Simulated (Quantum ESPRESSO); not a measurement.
TiAu under changes of volume

One of the cells (17.588 Å³/atom); the others are scaled copies at fixed shape and fractional positions:

```xyz
2
Lattice="2.9865 0.0000 0.0000 -1.4932 2.5864 0.0000 0.0000 0.0000 4.5540" Properties=species:S:1:pos:R:3 pbc="T T T"
Au    0.0000    1.7242    2.2770
Ti    0.0000    0.0000    0.0000
```

Measurements of this composition are mostly on another form, of space group No. 51.

- Program: Quantum ESPRESSO 7.5
- Functional: PBE
- Potentials or basis: SSSP 1.3 efficiency PBE
- Cutoff: 816 eV
- Density cutoff: 5987 eV
- k mesh: 10 × 10 × 6
- Occupations: fermi-dirac, width 0.05 eV
- Spin: no spin polarisation

```tsv
volume (Å³/atom)	energy over the lowest point (meV/atom)	pressure (GPa)
16.533	17.95	7.4
16.884	5.52	4.1
17.236	0.00	1.1
17.588	?	?
17.940	6.61	-3.8
18.291	17.41	-5.9
18.643	32.46	-7.7
```

Q: What does the run at 17.588 Å³/atom give?

A: Energy over the lowest point 0.60 meV/atom; pressure -1.5 GPa.

Worked out: A Birch-Murnaghan fit of order 3 (a polynomial in V^(-2/3)) to the other rows has its minimum at 17.37 Å³/atom with B0 = V·E''(V) = 131 GPa and B' = 5.0 at fixed shape and positions, which overstates the stiffness. It gives 0.59 meV/atom at 17.588 Å³/atom, against the run's 0.60, and -dE/dV = -1.6 GPa, against -1.5.

Energies are extrapolated to zero smearing.

Run times: 7 timed runs behind this (PBE single point; inputs of 2 atoms) needed 65 s to 2 min of wall time each (median 74 s), on one thread of Arm Neoverse V1. Launch command: `OMP_NUM_THREADS=1 pw.x -in pw.in > pw.out`. The hosts were shared with other jobs.
